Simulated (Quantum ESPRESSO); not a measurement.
# InP (P6_3mc) in Quantum ESPRESSO: settings compared, part 3 of 3

Quantum ESPRESSO 7.5. Earlier steps stand in the parts before.

## (4) Dielectric tensor, AM05

Contents of pw.in:

```
&CONTROL
  calculation = 'scf'
  prefix = 'pwscf'
  outdir = './tmp'
  pseudo_dir = './pseudo'
  tprnfor = .true.
  tstress = .true.
  disk_io = 'low'
/
&SYSTEM
  ibrav = 0
  celldm(1) = 8
  nat = 4
  ntyp = 2
  ecutwfc = 70
  nbnd = 26
  input_dft = 'XC-000I-000I-120L-135L-000I-000I'
  occupations = 'smearing'
  smearing = 'fd'
  degauss = 0.00367493
/
&ELECTRONS
  conv_thr = 8d-10
  electron_maxstep = 120
  mixing_beta = 0.5
/
ATOMIC_SPECIES
In   114.8180 In.upf
P     30.9738 P.upf
CELL_PARAMETERS alat
  0.9845734489840   0.0000000000000   0.0000000000000
 -0.4922867244802   0.8526656187018   0.0000000000000
  0.0000000000000   0.0000000000000   1.6157134909325
ATOMIC_POSITIONS crystal
In     0.3333333333    0.6666666667    0.0001962500
In     0.6666666667    0.3333333333    0.5001962500
P      0.3333333333    0.6666666667    0.3748047500
P      0.6666666667    0.3333333333    0.8748047500
K_POINTS automatic
6 6 4 0 0 1
```

Contents of gamma.in:

```
&CONTROL
  calculation = 'bands'
  prefix = 'pwscf'
  outdir = './tmp'
  pseudo_dir = './pseudo'
  disk_io = 'low'
  verbosity = 'high'
/
&SYSTEM
  ibrav = 0
  celldm(1) = 8
  nat = 4
  ntyp = 2
  ecutwfc = 70
  nbnd = 26
  input_dft = 'XC-000I-000I-120L-135L-000I-000I'
  occupations = 'smearing'
  smearing = 'fd'
  degauss = 0.00367493
/
&ELECTRONS
  conv_thr = 1d-08
  electron_maxstep = 120
  mixing_beta = 0.5
  diago_full_acc = .true.
  startingwfc = 'random'
/
ATOMIC_SPECIES
In   114.8180 In.upf
P     30.9738 P.upf
CELL_PARAMETERS alat
  0.9845734489840   0.0000000000000   0.0000000000000
 -0.4922867244802   0.8526656187018   0.0000000000000
  0.0000000000000   0.0000000000000   1.6157134909325
ATOMIC_POSITIONS crystal
In     0.3333333333    0.6666666667    0.0001962500
In     0.6666666667    0.3333333333    0.5001962500
P      0.3333333333    0.6666666667    0.3748047500
P      0.6666666667    0.3333333333    0.8748047500
K_POINTS crystal
1
0.0 0.0 0.0 1
```

Contents of scf2.in:

```
&CONTROL
  calculation = 'scf'
  prefix = 'pwscf'
  outdir = './tmp'
  pseudo_dir = './pseudo'
  tprnfor = .true.
  tstress = .true.
  disk_io = 'low'
/
&SYSTEM
  ibrav = 0
  celldm(1) = 8
  nat = 4
  ntyp = 2
  ecutwfc = 70
  nbnd = 26
  input_dft = 'XC-000I-000I-120L-135L-000I-000I'
  occupations = 'fixed'
/
&ELECTRONS
  conv_thr = 1d-13
  electron_maxstep = 120
  mixing_beta = 0.5
  startingpot = 'file'
/
ATOMIC_SPECIES
In   114.8180 In.upf
P     30.9738 P.upf
CELL_PARAMETERS alat
  0.9845734489840   0.0000000000000   0.0000000000000
 -0.4922867244802   0.8526656187018   0.0000000000000
  0.0000000000000   0.0000000000000   1.6157134909325
ATOMIC_POSITIONS crystal
In     0.3333333333    0.6666666667    0.0001962500
In     0.6666666667    0.3333333333    0.5001962500
P      0.3333333333    0.6666666667    0.3748047500
P      0.6666666667    0.3333333333    0.8748047500
K_POINTS automatic
6 6 4 0 0 1
```

Contents of ph.in:

```
dielectric of InP
&INPUTPH
  prefix = 'pwscf'
  outdir = './tmp'
  tr2_ph = 1d-18
  fildyn = 'dyn'
  niter_ph = 90
  alpha_mix(1) = 0.7
  epsil = .true.
  trans = .false.
  zeu = .true.
/
0.0000000000 0.0000000000 0.0000000000
```

Potentials or basis: PseudoDojo 0.4.1 SR PBE standard.

Command:

```
> OMP_NUM_THREADS=1 pw.x -in pw.in > pw.out
> OMP_NUM_THREADS=1 pw.x -in gamma.in > gamma.out
> OMP_NUM_THREADS=1 pw.x -in scf2.in > scf2.out
> OMP_NUM_THREADS=1 ph.x -in ph.in > ph.out
```

pw.out:

```text
This program is part of the open-source Quantum ESPRESSO suite
     for quantum simulation of materials; please cite
         "P. Giannozzi et al., J. Phys.:Condens. Matter 21 395502 (2009);
         "P. Giannozzi et al., J. Phys.:Condens. Matter 29 465901 (2017);
         "P. Giannozzi et al., J. Chem. Phys. 152 154105 (2020);
     in publications or presentations arising from this work. More details at

     IMPORTANT: XC functional enforced from input :
     Exchange-correlation= XC-000I-000I-120L-135L-000I-000I
                           (   0   0 120 135   0   0   0)
     Any further DFT definition will be discarded
     Please, verify this is what you really want

     Message from routine setup:
     using ibrav=0 with symmetry is DISCOURAGED, use correct ibrav instead

     G-vector sticks info
     --------------------
     sticks:   dense  smooth     PW     G-vecs:    dense   smooth      PW
     Sum        1189    1189    349                54837    54837    8389

     Using Slab Decomposition

     bravais-lattice index     =            0
     lattice parameter (alat)  =       8.0000  a.u.
     unit-cell volume          =     694.4823 (a.u.)^3
     number of atoms/cell      =            4
     number of atomic types    =            2
     number of electrons       =        36.00
     number of Kohn-Sham states=           26
     kinetic-energy cutoff     =      70.0000  Ry
     charge density cutoff     =     280.0000  Ry
     scf convergence threshold =      8.0E-10
     mixing beta               =       0.5000
     number of iterations used =            8  plain     mixing
     Exchange-correlation= XC-000I-000I-120L-135L-000I-000I
                           (   0   0 120 135   0   0   0)

     celldm(1)=   8.000000  celldm(2)=   0.000000  celldm(3)=   0.000000
     celldm(4)=   0.000000  celldm(5)=   0.000000  celldm(6)=   0.000000

     crystal axes: (cart. coord. in units of alat)
               a(1) = (   0.984573   0.000000   0.000000 )
               a(2) = (  -0.492287   0.852666   0.000000 )
               a(3) = (   0.000000   0.000000   1.615713 )

     reciprocal axes: (cart. coord. in units 2 pi/alat)
               b(1) = (  1.015668  0.586396 -0.000000 )
               b(2) = (  0.000000  1.172793  0.000000 )
               b(3) = (  0.000000 -0.000000  0.618922 )

     PseudoPot. # 1 for In read from file:
     In.upf
     Pseudo is Norm-conserving + core correction, Zval = 13.0
     Generated using ONCVPSP code by D. R. Hamann
     Using radial grid of 1964 points,  6 beta functions with:
                l(1) =   0
                l(2) =   0
                l(3) =   1
                l(4) =   1
                l(5) =   2
                l(6) =   2

     PseudoPot. # 2 for P  read from file:
     P.upf
     Pseudo is Norm-conserving + core correction, Zval =  5.0
     Generated using ONCVPSP code by D. R. Hamann
     Using radial grid of 1298 points,  6 beta functions with:
                l(1) =   0
                l(2) =   0
                l(3) =   1
                l(4) =   1
                l(5) =   2
                l(6) =   2

     atomic species   valence    mass     pseudopotential
     In               13.00   114.81800     In( 1.00)
     P                 5.00    30.97380     P ( 1.00)

     12 Sym. Ops. (no inversion) found ( 6 have fractional translation)

   Cartesian axes

     site n.     atom                  positions (alat units)
         1        In     tau(   1) = (  -0.0000000   0.5684437   0.0003171  )
         2        In     tau(   2) = (   0.4922867   0.2842219   0.8081738  )
         3        P      tau(   3) = (  -0.0000000   0.5684437   0.6055771  )
         4        P      tau(   4) = (   0.4922867   0.2842219   1.4134338  )

     number of k points=    14  Fermi-Dirac smearing, width (Ry)=  0.0037
                       cart. coord. in units 2pi/alat
        k(    1) = (   0.0000000   0.0000000   0.0773652), wk =   0.0277778
        k(    2) = (   0.0000000   0.0000000   0.2320956), wk =   0.0277778
        k(    3) = (   0.0000000   0.1954654   0.0773652), wk =   0.1666667
        k(    4) = (   0.0000000   0.1954654   0.2320956), wk =   0.1666667
        k(    5) = (   0.0000000   0.3909309   0.0773652), wk =   0.1666667
        k(    6) = (   0.0000000   0.3909309   0.2320956), wk =   0.1666667
        k(    7) = (   0.0000000  -0.5863963   0.0773652), wk =   0.0833333
        k(    8) = (   0.0000000  -0.5863963   0.2320956), wk =   0.0833333
        k(    9) = (   0.1692780   0.2931982   0.0773652), wk =   0.1666667
        k(   10) = (   0.1692780   0.2931982   0.2320956), wk =   0.1666667
        k(   11) = (   0.1692780   0.4886636   0.0773652), wk =   0.3333333
        k(   12) = (   0.1692780   0.4886636   0.2320956), wk =   0.3333333
        k(   13) = (   0.3385561   0.5863963   0.0773652), wk =   0.0555556
        k(   14) = (   0.3385561   0.5863963   0.2320956), wk =   0.0555556

     Dense  grid:    54837 G-vectors     FFT dimensions: (  45,  45,  72)

     WARNING: libxc functional with ID  120 depends
      on external parameters: check the user_guide of
      QE if you need to modify them or to check their
      default values.

     WARNING: libxc functional with ID  135 depends
      on external parameters: check the user_guide of
      QE if you need to modify them or to check their
      default values.

     Initial potential from superposition of free atoms

     starting charge      35.9919, renormalised to      36.0000
     Starting wfcs are   26 randomized atomic wfcs

     Self-consistent Calculation

     iteration #  1     ecut=    70.00 Ry     beta= 0.50
     Davidson diagonalization with overlap
     ethr =  1.00E-02,  avg # of iterations =  4.8

     Threshold (ethr) on eigenvalues was too large:
     Diagonalizing with lowered threshold

     Davidson diagonalization with overlap
     ethr =  5.23E-04,  avg # of iterations =  1.6

     total energy              =    -292.37351364 Ry
     estimated scf accuracy    <       0.19169801 Ry

     iteration #  2     ecut=    70.00 Ry     beta= 0.50
     Davidson diagonalization with overlap
     ethr =  5.32E-04,  avg # of iterations =  2.0
[... 43 lines left out ...]
     total energy              =    -292.41588399 Ry
     estimated scf accuracy    <          2.6E-09 Ry

     iteration #  9     ecut=    70.00 Ry     beta= 0.50
     Davidson diagonalization with overlap
     ethr =  7.34E-12,  avg # of iterations =  4.5

     End of self-consistent calculation

          k = 0.0000 0.0000 0.0774 (  6863 PWs)   bands (ev):

    -7.3881  -7.2836  -7.2726  -7.2726  -7.2531  -7.2531  -7.1520  -7.1520
    -7.1220  -7.1220  -4.5083  -2.9799   1.3585   5.9116   5.9116   6.1610
     6.8527   6.8527   8.0443   8.0675  10.8189  10.8189  10.9919  12.1851
    12.1851  14.3032

          k = 0.0000 0.0000 0.2321 (  6892 PWs)   bands (ev):

    -7.3581  -7.3148  -7.2679  -7.2679  -7.2598  -7.2598  -7.1422  -7.1422
    -7.1298  -7.1298  -4.1713  -3.5732   2.5617   4.3058   6.1525   6.1525
     6.5373   6.5373   8.3756   8.7543  11.1293  11.1293  11.3253  11.6666
    11.6666  12.8766
[... 22 lines left out ...]
          k = 0.0000 0.3909 0.2321 (  6878 PWs)   bands (ev):

    -7.4136  -7.3877  -7.2387  -7.2312  -7.2229  -7.2169  -7.1559  -7.1464
    -7.1319  -7.1207  -3.2471  -2.7778   1.7159   2.3305   4.3468   5.1725
     5.4761   5.6475   8.6374   9.2403  10.3658  11.1133  12.5690  13.1618
    13.7464  13.7517

          k = 0.0000-0.5864 0.0774 (  6850 PWs)   bands (ev):

    -7.4456  -7.3977  -7.2402  -7.2373  -7.1952  -7.1936  -7.1718  -7.1484
    -7.1279  -7.1064  -2.9039  -2.2484   1.0879   1.9023   3.6028   4.6318
     5.0847   5.8363   8.7454   9.0630  10.7379  11.7470  11.9070  12.6765
    14.5996  15.8507

          k = 0.0000-0.5864 0.2321 (  6860 PWs)   bands (ev):

    -7.4308  -7.4112  -7.2337  -7.2230  -7.2167  -7.2054  -7.1569  -7.1452
    -7.1237  -7.1151  -2.7227  -2.4481   1.0795   1.4143   4.5705   4.9268
     5.3960   5.4138   8.4122   8.8483  10.3192  10.4168  12.7057  13.4224
    14.2280  14.7895

          k = 0.1693 0.2932 0.0774 (  6889 PWs)   bands (ev):

    -7.4210  -7.3530  -7.2496  -7.2494  -7.2182  -7.2162  -7.1595  -7.1513
    -7.1348  -7.1168  -3.7376  -2.4518   1.4652   3.4982   3.7149   4.6173
     5.8202   5.9914   9.4586  10.0219  10.8092  11.0071  11.8427  12.2277
    13.4707  13.6965
[... 29 lines left out ...]
          k = 0.3386 0.5864 0.2321 (  6891 PWs)   bands (ev):

    -7.4146  -7.4146  -7.2317  -7.2142  -7.2142  -7.2124  -7.1467  -7.1395
    -7.1395  -7.1356  -2.3644  -2.3644   1.2711   1.2711   3.4358   4.0007
     5.2754   5.2754   9.6120   9.6120  10.7810  12.3522  12.4203  12.4203
    14.4790  14.4790

     the Fermi energy is     7.4539 ev

!    total energy              =    -292.41588399 Ry
     estimated scf accuracy    <          4.3E-10 Ry
     smearing contrib. (-TS)   =      -0.00000003 Ry
     internal energy E=F+TS    =    -292.41588396 Ry

     The total energy is F=E-TS. E is the sum of the following terms:
     one-electron contribution =    -101.55488091 Ry
     hartree contribution      =      74.23572908 Ry
     xc contribution           =     -87.14982892 Ry
     ewald contribution        =    -177.94690321 Ry

     convergence has been achieved in   9 iterations

     Forces acting on atoms (cartesian axes, Ry/au):

     atom    1 type  1   force =    -0.00000000   -0.00000000   -0.00026220
     atom    2 type  1   force =    -0.00000000   -0.00000000   -0.00026220
     atom    3 type  2   force =     0.00000000   -0.00000000    0.00026220
     atom    4 type  2   force =    -0.00000000    0.00000000    0.00026220

     Total force =     0.000524     Total SCF correction =     0.000015

     Computing stress (Cartesian axis) and pressure

          total   stress  (Ry/bohr**3)                   (kbar)     P=       -2.89
  -0.00001825   0.00000000  -0.00000000           -2.68        0.00       -0.00
   0.00000000  -0.00001825  -0.00000000            0.00       -2.68       -0.00
  -0.00000000  -0.00000000  -0.00002252           -0.00       -0.00       -3.31

=------------------------------------------------------------------------------=
   JOB DONE.
=------------------------------------------------------------------------------=
```

Wall time 13 min (1 thread of Arm Neoverse V1, shared host); peak memory 0.14 GiB.

What came out:

```
Free energy                             : -3978.5208 eV
Pressure                                : -0.3 GPa
Largest force                           : 0.007 eV/Å
Electronic dielectric tensor (diagonal) : 13.05, 13.05, 10.26
Born charges (mean of the diagonal)     : In +2.46; P -2.62 e
```

Forces in eV/Å, atoms in the order of the input:
```
In   0.000  0.000 -0.007
In   0.000  0.000 -0.007
P    0.000  0.000  0.007
P    0.000  0.000  0.007
```

Electronic dielectric tensor:
```
13.05  0.00  0.00
 0.00 13.05  0.00
 0.00  0.00 10.26
```

Born effective charge tensors (e):
atom 1, In
```
2.41 0.00 0.00
0.00 2.41 0.00
0.00 0.00 2.57
```
atom 2, In
```
2.41 0.00 0.00
0.00 2.41 0.00
0.00 0.00 2.57
```
atom 3, P
```
-2.66  0.00  0.00
 0.00 -2.66  0.00
 0.00  0.00 -2.54
```
atom 4, P
```
-2.66  0.00  0.00
 0.00 -2.66  0.00
 0.00  0.00 -2.54
```

Caveat: the mesh is thin for the dielectric tensor, Born charges and intensities, which usually come out too large; the potentials were made for another functional, which shifts forces and pressure; the Born charges break their sum rule by 0.31 e, a sign of too thin a mesh.

## (5) Summary

```csv
level,pressure (GPa),largest force (eV/Å)
WC,-0.5,-
BLYP,5.2,0.01
AM05,-0.3,0.01
```

Alike in all rows: task dielectric tensor; potentials or basis PseudoDojo 0.4.1 SR PBE standard; no spin polarisation; cell as given; k mesh 6 × 6 × 4, shifted; cutoff (eV) 952; smearing fermi-dirac 0.05 eV.

The pressure there spans -0.5 GPa (WC) to 5.2 GPa (BLYP); a positive pressure means that this level wants a larger cell, a negative one a smaller.

Caveats: the potentials were made for another functional, which shifts forces and pressure; the cell is more than 3 GPa from zero pressure, which shifts response properties (some runs).

Total energies depend on the potentials used, so only differences within one code and one set of settings carry meaning.
